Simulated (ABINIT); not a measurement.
# Ta2Se (P4/nmm) in ABINIT: relaxation of cell and atoms with PBEsol

Aim: the relaxation of cell and atoms of Ta2Se with PBEsol.

All numbers are computed with ABINIT 10.8.3 (patched build); they aren't measurements. Logs are shortened: lines on timing, memory, paths and dates and some standing lists are left out, and cuts for length are marked. The log counts tension as positive stress, the text compression.

## 1. The structure

Symmetry: P4/nmm, No. 129, tetragonal system. Conventional cell: a = 3.375 Å, b = 3.375 Å, c = 9.832 Å, α = 90.00°, β = 90.00°, γ = 90.00°. Ta (site symmetry 4mm) is surrounded by 9 Ta at 2.83 to 3.17 Å and 1 Se at 2.84 Å. Around Ta (site symmetry 4mm) lie 4 Se at 2.67 Å and 4 Ta at 2.90 Å. Se (site symmetry 4mm) has 5 Ta at 2.67 to 2.84 Å as nearest neighbours.

## 2. Relaxation of cell and atoms, PBEsol

Input file run.abi:

```
# Pseudopotentials
pp_dirpath "./"
pseudos "Ta.GGA_PBE-JTH.xml, Se.GGA_PBE-JTH.xml"

# Structure
acell 3*1.0
rprim
     6.3778256706     0.0000000000     0.0000000000
     0.0000000000     6.3778256706     0.0000000000
     0.0000000000     0.0000000000    18.5797872573
ntypat 2
znucl 73 34
natom 6
typat 1 1 1 1 2 2
xred
     0.0000000000     0.5000000000     0.9224000000
     0.5000000000     0.0000000000     0.0776000000
     0.0000000000     0.5000000000     0.2447000000
     0.5000000000     0.0000000000     0.7553000000
     0.0000000000     0.5000000000     0.6335000000
     0.5000000000     0.0000000000     0.3665000000
chkprim 0
chksymtnons 0
tolsym 1.0e-6

# Plane-wave basis
ecut 19.0
pawecutdg 38.0
pawxcdev 0

# k points
kptopt 1
ngkpt 7 7 3
nshiftk 1
shiftk 0.0 0.0 0.0

# Exchange and correlation
ixc -116133

# Bands and occupations
nband 39
occopt 3
tsmear 0.05 eV

# SCF cycle
nstep 100
tolvrs 1.0e-9

# Output
iomode 3
prtwf 0
prtden 0
prteig 0
prtebands 0

# Relaxation
ionmov 22
ntime 60
tolmxf 5.0e-5
optcell 2
dilatmx 1.08
ecutsm 0.5
```

Potentials or basis: JTH PAW PBE v2.0.

Command:

```bash
mpirun --bind-to none -np 4 abinit run.abi > log 2>&1
```

run.abo:

```text
.Version 10.8.3 of ABINIT
 Symmetries : space group P4/n m m (#129); Bravais tP (primitive tetrag.)
================================================================================
 Values of the parameters that define the memory need of the present run
     intxc =       0    ionmov =      22      iscf =      17    lmnmax =      18
     lnmax =       6     mgfft =      80  mpssoang =       3    mqgrid =    5569
     natom =       6  nloc_mem =       2    nspden =       1   nspinor =       1
    nsppol =       1      nsym =      16    n1xccc =       1    ntypat =       2
    occopt =       3   xclevel =       2
       mpw =        3784          nfft =       72000          nkpt =          20
Pmy_natom=         2
 PAW method is used; the additional fine FFT grid is defined by:
   mgfftf=       120    nfftf =    192000
================================================================================
================================================================================

--------------------------------------------------------------------------------
------------- Echo of variables that govern the present computation ------------
--------------------------------------------------------------------------------
 -outvars: echo values of preprocessed input variables --------
            acell      1.0000000000E+00  1.0000000000E+00  1.0000000000E+00 Bohr
              amu      1.80947900E+02  7.89600000E+01
          chkprim           0
      chksymtnons           0
          dilatmx      1.08000000E+00
             ecut      1.90000000E+01 Hartree
           ecutsm      5.00000000E-01 Hartree
           ionmov          22
              ixc     -116133
         kptrlatt        7    0    0      0    7    0      0    0    3
          kptrlen      4.46447797E+01
            natom           6
            nband          39
            ngfft          30      30      80
          ngfftdg          40      40     120
             nkpt          20
            nstep         100
             nsym          16
            ntime          60
           ntypat           2
           occopt           3
          optcell           2
        pawecutdg      3.80000000E+01 Hartree
         pawxcdev           0
           prtden           0
        prtebands           0
           prteig           0
            prtwf           0
            rprim      6.3778256706E+00  0.0000000000E+00  0.0000000000E+00
                       0.0000000000E+00  6.3778256706E+00  0.0000000000E+00
                       0.0000000000E+00  0.0000000000E+00  1.8579787257E+01
          spgroup         129
           tolsym      1.00000000E-06
           tolvrs      1.00000000E-09
           tsmear      1.83746611E-03 Hartree
            typat      1  1  1  1  2  2
           useylm           1
           xangst      0.0000000000E+00  1.6874999989E+00  9.0690367938E+00
                       1.6874999989E+00  0.0000000000E+00  7.6296319948E-01
                       0.0000000000E+00  1.6874999989E+00  2.4058903984E+00
                       1.6874999989E+00  0.0000000000E+00  7.4261095950E+00
                       0.0000000000E+00  1.6874999989E+00  6.2285719958E+00
                       1.6874999989E+00  0.0000000000E+00  3.6034279976E+00
            xcart      0.0000000000E+00  3.1889128353E+00  1.7137995766E+01
                       3.1889128353E+00  0.0000000000E+00  1.4417914912E+00
                       0.0000000000E+00  3.1889128353E+00  4.5464739419E+00
                       3.1889128353E+00  0.0000000000E+00  1.4033313315E+01
                       0.0000000000E+00  3.1889128353E+00  1.1770295227E+01
                       3.1889128353E+00  0.0000000000E+00  6.8094920298E+00
             xred      0.0000000000E+00  5.0000000000E-01  9.2240000000E-01
                       5.0000000000E-01  0.0000000000E+00  7.7600000000E-02
                       0.0000000000E+00  5.0000000000E-01  2.4470000000E-01
                       5.0000000000E-01  0.0000000000E+00  7.5530000000E-01
                       0.0000000000E+00  5.0000000000E-01  6.3350000000E-01
                       5.0000000000E-01  0.0000000000E+00  3.6650000000E-01
            znucl       73.00000   34.00000

================================================================================

 chkinp: Checking input parameters for consistency.

================================================================================
== DATASET  1 ==================================================================

--- !DatasetInfo
iteration_state: {dtset: 1, }
dimensions: {natom: 6, nkpt: 20, mband: 39, nsppol: 1, nspinor: 1, nspden: 1, mpw: 3784, }
cutoff_energies: {ecut:  19.0, pawecutdg:  38.0, }
electrons: {nelect:   6.40000000E+01, charge:   0.00000000E+00, occopt:   3.00000000E+00, tsmear:   1.83746611E-03, }
[... 2633 lines left out ...]
    6       0.000000000000      0.000000000000      0.000226251554

 cartesian coordinates (angstrom) at end:
    1     -0.00000000000000     1.67941237542605     9.08593828642785
    2      1.67941237542605     0.00000000000000     0.74925725897641
    3     -0.00000000000000     1.67941237542605     2.38545302613128
    4      1.67941237542605     0.00000000000000     7.44974251927298
    5     -0.00000000000000     1.67941237542605     6.25040446796013
    6      1.67941237542605     0.00000000000000     3.58479107744413

 cartesian forces (hartree/bohr) at end:
    1     -0.00000000000000    -0.00000000000000     0.00000232536123
    2      0.00000000000000     0.00000000000000    -0.00000232536123
    3     -0.00000000000000    -0.00000000000000     0.00002329646923
    4     -0.00000000000000    -0.00000000000000    -0.00002329646923
    5     -0.00000000000000    -0.00000000000000     0.00001217333866
    6     -0.00000000000000    -0.00000000000000    -0.00001217333866
 frms,max,avg= 8.7959773E-06 2.3296469E-05   0.000E+00  0.000E+00  0.000E+00 h/b

 cartesian forces (eV/Angstrom) at end:
    1     -0.00000000000000    -0.00000000000000     0.00011957488208
    2      0.00000000000000     0.00000000000000    -0.00011957488208
    3     -0.00000000000000    -0.00000000000000     0.00119795261344
    4     -0.00000000000000    -0.00000000000000    -0.00119795261344
    5     -0.00000000000000    -0.00000000000000     0.00062597824250
    6     -0.00000000000000    -0.00000000000000    -0.00062597824250
 frms,max,avg= 4.5230734E-04 1.1979526E-03   0.000E+00  0.000E+00  0.000E+00 e/A
 length scales=  6.347258884031  6.347258884031 18.585825975562 bohr
              =  3.358824750852  3.358824750852  9.835195545404 angstroms
 Fermi (or HOMO) energy (hartree) =   0.08473   Average Vxc (hartree)=  -0.44417
 Eigenvalues (hartree) for nkpt=  20  k points:
 kpt#   1, nband= 39, wtk=  0.00680, kpt=  0.0000  0.0000  0.0000 (reduced coord)
  -2.42909   -2.42905   -2.39673   -2.39216   -1.19946   -1.19946   -1.19867   -1.19867
  -1.19701   -1.19508   -1.17459   -1.16809   -1.16809   -1.15883   -1.14952   -1.14952
  -0.49468   -0.47213   -0.20833   -0.12777   -0.12017   -0.07323   -0.06460   -0.03700
  -0.03045   -0.03045   -0.01171   -0.01171    0.03616    0.07819    0.09139    0.09139
   0.09845    0.09845    0.11030    0.13285    0.14243    0.16277    0.17389
      occupation numbers for kpt#   1
   2.00000    2.00000    2.00000    2.00000    2.00000    2.00000    2.00000    2.00000
   2.00000    2.00000    2.00000    2.00000    2.00000    2.00000    2.00000    2.00000
   2.00000    2.00000    2.00000    2.00000    2.00000    2.00000    2.00000    2.00000
   2.00000    2.00000    2.00000    2.00000    2.00000    1.94473    0.05202    0.05202
   0.00114    0.00114    0.00000    0.00000    0.00000    0.00000    0.00000
 prteigrs : prtvol=0 or 1, do not print more k-points.

--- !EnergyTerms
iteration_state     : {dtset: 1, itime: 20, icycle: 1, }
comment             : Components of total free energy in Hartree
kinetic             :  3.11199316568684E+01
hartree             :  7.05631272634092E+01
xc                  : -4.50439983666416E+01
Ewald energy        : -1.75175572139875E+02
psp_core            :  3.16269780610062E+01
local_psp           : -1.09704357762574E+02
PAW spherical_terms : -5.87744552237592E+01
internal            : -2.55388346511565E+02
'-kT*entropy'       : -1.29131619187322E-03
total_energy        : -2.55389637827757E+02
total_energy_eV     : -6.94950607815230E+03
...

--- !EnergyTermsDC
iteration_state     : {dtset: 1, itime: 20, icycle: 1, }
comment             : '"Double-counting" decomposition of free energy'
band_energy         : -5.07097840212025E+01
Ewald energy        : -1.75175572139875E+02
psp_core            :  3.16269780610062E+01
xc_dc               : -9.20796090792530E+01
PAW spherical_terms :  3.09496388493723E+01
internal            : -2.55388348329952E+02
'-kT*entropy'       : -1.29131619187322E-03
total_energy_dc     : -2.55389639646143E+02
total_energy_dc_eV  : -6.94950612763311E+03
...

--- !EnergyTermsWithPAWCore
iteration_state     : {dtset: 1, itime: 20, icycle: 1, }
comment             : 'Components of total free energy, including PAW core contributions'
Total energy        : -6.72583328682418E+04
Total energy DC     : -6.72583328700602E+04
Total energy (eV)   : -1.83019247393849E+06
Total energy DC (eV): -1.83019247398797E+06
...

 rms coord change=  1.0916E-03   atom, delta coord (reduced):
     1       -0.000000000000      0.000000000000      0.001418773555
     2        0.000000000000      0.000000000000     -0.001418773555
     3       -0.000000000000      0.000000000000     -0.002157488759
     4        0.000000000000      0.000000000000      0.002157488759
     5       -0.000000000000      0.000000000000      0.002014000622
     6        0.000000000000      0.000000000000     -0.002014000622

 Cartesian components of stress tensor (hartree/bohr^3)
  sigma(1 1)= -3.94888447E-08  sigma(3 2)=  0.00000000E+00
  sigma(2 2)= -3.94888447E-08  sigma(3 1)=  0.00000000E+00
  sigma(3 3)= -1.67573686E-07  sigma(2 1)=  0.00000000E+00

-Cartesian components of stress tensor (GPa)         [Pressure=  2.4179E-03 GPa]
- sigma(1 1)= -1.16180192E-03  sigma(3 2)=  0.00000000E+00
- sigma(2 2)= -1.16180192E-03  sigma(3 1)=  0.00000000E+00
- sigma(3 3)= -4.93018806E-03  sigma(2 1)=  0.00000000E+00

== END DATASET(S) ==============================================================
================================================================================

 -outvars: echo values of variables after computation  --------
            acell      6.3472588840E+00  6.3472588840E+00  1.8585825976E+01 Bohr
           etotal     -2.5538963965E+02
            fcart     -7.9541576697E-30 -7.7055902425E-30  2.3253612284E-06
                       7.9541576697E-30  7.7055902425E-30 -2.3253612284E-06
                      -0.0000000000E+00 -0.0000000000E+00  2.3296469228E-05
                      -0.0000000000E+00 -0.0000000000E+00 -2.3296469228E-05
                      -0.0000000000E+00 -0.0000000000E+00  1.2173338662E-05
                      -0.0000000000E+00 -0.0000000000E+00 -1.2173338662E-05
           strten     -3.9488844750E-08 -3.9488844750E-08 -1.6757368616E-07
                       0.0000000000E+00  0.0000000000E+00  0.0000000000E+00
           xangst     -2.8541388251E-29  1.6794123754E+00  9.0859382864E+00
                       1.6794123754E+00  3.0809931331E-29  7.4925725898E-01
                      -3.5093533865E-29  1.6794123754E+00  2.3854530261E+00
                       1.6794123754E+00  3.3965347211E-29  7.4497425193E+00
                      -1.2663987845E-28  1.6794123754E+00  6.2504044680E+00
                       1.6794123754E+00  1.2758281283E-28  3.5847910774E+00
             xred     -8.4974329916E-30  5.0000000000E-01  9.2381877355E-01
                       5.0000000000E-01  9.1728308609E-30  7.6181226445E-02
                      -1.0448158647E-29  5.0000000000E-01  2.4254251124E-01
                       5.0000000000E-01  1.0112271324E-29  7.5745748876E-01
                      -3.7703627859E-29  5.0000000000E-01  6.3551400062E-01
                       5.0000000000E-01  3.7984361286E-29  3.6448599938E-01
 Calculation completed.
```

It took 20 min on 4 MPI ranks of Intel Xeon Platinum 8259CL at 2.50GHz (Skylake/Cascade Lake), shared host; peak memory 0.64 GiB.

What came out:

```
Free energy                                           : -6949.5061 eV
Relaxed volume                                        : 18.49 Å³/atom
Relaxed cell                                          : a = 3.359 Å, b = 3.359 Å, c = 9.835 Å, α = 90.00°, β = 90.00°, γ = 90.00°
Space group after relaxing (to 0.05 Å)                : P4/nmm (No. 129)
Energy gained by relaxing                             : 2.7 meV/atom
Ionic steps                                           : 20
Pressure after relaxing                               : 0.0 GPa
Band gap on the k mesh                                : none (metal or under the smearing width)
Valence electrons inside the program's atomic spheres : Ta 10.67, 10.61; Se 4.02
```

Step by step:
```tsv
step	energy change (eV)	largest force (eV/Å)	pressure (GPa)	volume (Å³)
1	0.0000	0.1923	-2.55	111.99
2	-0.0113	0.1646	-1.17	111.12
3	-0.0060	0.4848	-0.15	110.44
4	-0.0144	0.1441	-0.30	110.60
5	-0.0150	0.1112	-0.16	110.52
6	-0.0157	0.0163	0.04	110.43
7	-0.0157	0.0151	0.03	110.45
8	-0.0159	0.0043	0.03	110.59
9	-0.0159	0.0088	-0.01	110.66
10	-0.0160	0.0082	-0.05	110.80
11	-0.0141	0.1276	0.74	110.86
12	-0.0160	0.0054	-0.11	110.98
13	-0.0161	0.0046	-0.09	110.96
14	-0.0160	0.0275	-0.02	110.97
15	-0.0161	0.0063	-0.07	110.95
16	-0.0161	0.0059	-0.05	110.94
17	-0.0161	0.0059	-0.01	110.98
18	-0.0161	0.0018	-0.02	110.94
19	-0.0161	0.0007	-0.01	110.95
20	-0.0161	0.0012	0.00	110.96
```

Final structure:
```cif
data_structure
_symmetry_space_group_name_H-M 'P 1'
_symmetry_Int_Tables_number 1
_cell_length_a 3.3588
_cell_length_b 3.3588
_cell_length_c 9.8352
_cell_angle_alpha 90.000
_cell_angle_beta 90.000
_cell_angle_gamma 90.000
_cell_volume 110.96
loop_
_atom_site_label
_atom_site_type_symbol
_atom_site_fract_x
_atom_site_fract_y
_atom_site_fract_z
_atom_site_occupancy
Ta1 Ta 0.00000 0.50000 0.92382 1
Ta2 Ta 0.50000 0.00000 0.07618 1
Ta3 Ta 0.00000 0.50000 0.24254 1
Ta4 Ta 0.50000 0.00000 0.75746 1
Se1 Se 0.00000 0.50000 0.63551 1
Se2 Se 0.50000 0.00000 0.36449 1
```

Levels at points of the mesh, in eV from the Fermi level:
```
           k point  band 30  band 31  band 32  band 33  band 34  band 35
(0.00, 0.00, 0.00)    -0.18     0.18     0.18     0.37     0.37     0.70
```

Caveat: the PAW data sets were made with another functional, which shifts forces and pressure a little. Spin-orbit coupling is left out, which matters for the levels of Ta.
